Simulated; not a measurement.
# EuSe in the rocksalt structure

**What was measured.** A cell as deposited of cubic EuSe (space group Fm-3m), temperature not stated, from the Crystallography Open Database (1963), has a = 6.191 Å and 29.66 Å³/atom.

Method: PBE, scalar-relativistic; collinear spin; PAW, 420 eV, 10×10×10 k-mesh, Gaussian smearing of 0.05 eV; PAW files: the program's generated set soft_2.

Space group Fm-3m (No. 225). a = 6.108 Å, b = 6.108 Å, c = 6.108 Å, α = 90.00°, β = 90.00°, γ = 90.00°
```tsv
atom	site	symmetry	x	y	z
Eu	4b	m-3m	0.5000	0.0000	0.0000
Se	4a	m-3m	0.0000	0.0000	0.0000
```

The start was a prototype's sites filled with these elements; the Crystallography Open Database holds the compound in this structure.

Magnetic state: ferromagnetic, site spin moments Eu 6.79; Se -0.06 μB.

The cell above was scaled in volume, its shape and atoms being fixed by the lattice's symmetry. Energies are counted from the cell above.

```json
{"V (Å³/atom)": "26.915", "ΔE (meV/atom)": "13.03", "P from the stress (GPa)": "2.81"}
{"V (Å³/atom)": "27.342", "ΔE (meV/atom)": "6.68", "P from the stress (GPa)": "1.95"}
{"V (Å³/atom)": "27.912", "ΔE (meV/atom)": "1.62", "P from the stress (GPa)": "0.92"}
{"V (Å³/atom)": "28.482", "ΔE (meV/atom)": "0.00", "P from the stress (GPa)": "0.01"}
{"V (Å³/atom)": "29.051", "ΔE (meV/atom)": "1.42", "P from the stress (GPa)": "-0.81"}
{"V (Å³/atom)": "29.621", "ΔE (meV/atom)": "5.63", "P from the stress (GPa)": "-1.55"}
{"V (Å³/atom)": "30.475", "ΔE (meV/atom)": "16.47", "P from the stress (GPa)": "-2.50"}
{"V (Å³/atom)": "31.330", "ΔE (meV/atom)": "32.03", "P from the stress (GPa)": "-3.33"}
```

Question: Do the energies and the pressures agree? Compare −ΔE/ΔV between neighbouring points (1 meV/Å³ = 0.1602 GPa) with the mean of their pressures.

Answer: 
```
interval (Å³/atom)  −ΔE/ΔV (GPa)  mean P (GPa)
    26.92 to 27.34           2.4           2.4
    27.34 to 27.91           1.4           1.4
    27.91 to 28.48           0.5           0.5
    28.48 to 29.05          -0.4          -0.4
    29.05 to 29.62          -1.2          -1.2
    29.62 to 30.48          -2.0          -2.0
    30.48 to 31.33          -2.9          -2.9
```
They differ by 0.01 GPa at most.

Question: What do the two routes give for V0, B0 and B0′?

Answer: A third-order Birch–Murnaghan fit of the energies: V0 = 28.49 Å³/atom, B0 = 43 GPa, B0′ = 4.6. A polynomial of P in ln V, with B = −dP/d ln V at P = 0: V0 = 28.49 Å³/atom, B0 = 43 GPa, B0′ = 4.7.

B0·V0 = 43.2 GPa × 28.49 Å³ = 7.69 eV/atom sets the scale: near the minimum ΔE ≈ ½ B0 V0 x², with x = V/V0 − 1, and a pressure of 0.4 GPa squeezes the volume by about 1 %. At the ends of the curve: x = −5.5 % predicts 11.7 meV/atom and the run gives 13.0; x = +10.0 % predicts 38.2 meV/atom and the run gives 32.0. The curve is steeper than the parabola on the compressed side and flatter on the expanded side: the bulk modulus rises with pressure.

**Against experiment.** PBE gives 6.108 Å and 28.48 Å³/atom, −4.0 % in volume (−1.3 % in length) from the database's cell. PBE more often overestimates volumes; a smaller cell is partly the thermal expansion and zero-point motion that the static lattice lacks, roughly 1.0 to 2.5 % in volume at 300 K (room temperature assumed) by Grüneisen's rule, γ·3k_BT/(B0·V0) with γ of 1 to 2.5, too little for this miss.

These numbers lack spin–orbit coupling. The run wasn't fully tested for a lower electronic state. Site moments are of spin, integrated over atomic spheres. The run is a metal.

Time and hardware: 8 of the runs behind this (inputs of 2 atoms) took 5.6 to 15 s of wall time each (median 6.4 s), on 2 threads of Arm Neoverse V2. Launch command: `dft run input.yaml --threads 2 --pin off --max-ram 2662MiB --backend cpu --events-out ev --progress --plain --runs-dir out`. The hosts were shared with other jobs. The program was a development build.
